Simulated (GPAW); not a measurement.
Crystal: TiO2.

```
Ti O
1.0
     4.59984    0.00000    0.00000
     0.00000    4.59984    0.00000
     0.00000    0.00000    2.95921
Ti O
2 4
Direct
  0.00000 0.00000 0.50000
  0.50000 0.50000 0.00000
  0.30432 0.30432 0.50000
  0.69568 0.69568 0.50000
  0.19568 0.80432 0.00000
  0.80432 0.19568 0.00000
```

The cell is a database's computed one.

* Program: GPAW 26.7.0
* Task: relaxation of cell and atoms
* Functional: RPBE
* Potentials or basis: the program's PAW data sets (release 1.2.1) made for this functional
* Cutoff: 800 eV
* Basis: pw
* k mesh: 4 × 4 × 6
* Occupations: fermi-dirac, width 0.05 eV
* Spin: no spin polarisation

At the start: pressure 10.6 GPa; volume 10.44 Å³/atom.

Task: Where does the relaxation end?

Result: Over 11 steps the energy falls by 17.4 meV/atom and the volume is 10.95 Å³/atom (+5.0 %); space group P4_2/mnm (No. 136, to 0.05 Å).

The path:
```tsv
step	energy change (eV)	largest force (eV/Å)	pressure (GPa)	volume (Å³)
1	0.0000	0.0671	10.62	62.61
2	-0.0201	0.0232	9.30	62.92
3	-0.0940	0.1878	0.81	65.19
4	-0.0972	0.1566	0.16	65.42
5	-0.1012	0.0435	-0.40	65.71
6	-0.1018	0.0073	-0.21	65.70
7	-0.1021	0.0305	0.01	65.66
8	-0.1025	0.0473	0.26	65.62
9	-0.1031	0.0511	0.44	65.60
10	-0.1038	0.0306	0.35	65.65
11	-0.1041	0.0075	0.11	65.72
```

Final structure:
```
Ti O
1.0
     4.69115    0.00000    0.00000
     0.00000    4.69115    0.00000
     0.00000    0.00000    2.98626
Ti O
2 4
Direct
  0.00000 0.00000 0.50000
  0.50000 0.50000 0.00000
  0.30576 0.30576 0.50000
  0.69424 0.69424 0.50000
  0.19424 0.80576 0.00000
  0.80576 0.19424 0.00000
```

Caveat: the k mesh is coarse; the real-space grid changes only in steps as the cell moves.

Cost: the RPBE cell relaxation behind this (6 atoms in its input) needed 7.8 min of wall time on one thread of Intel Xeon Platinum 8488C (Sapphire Rapids). The host was shared with other jobs.
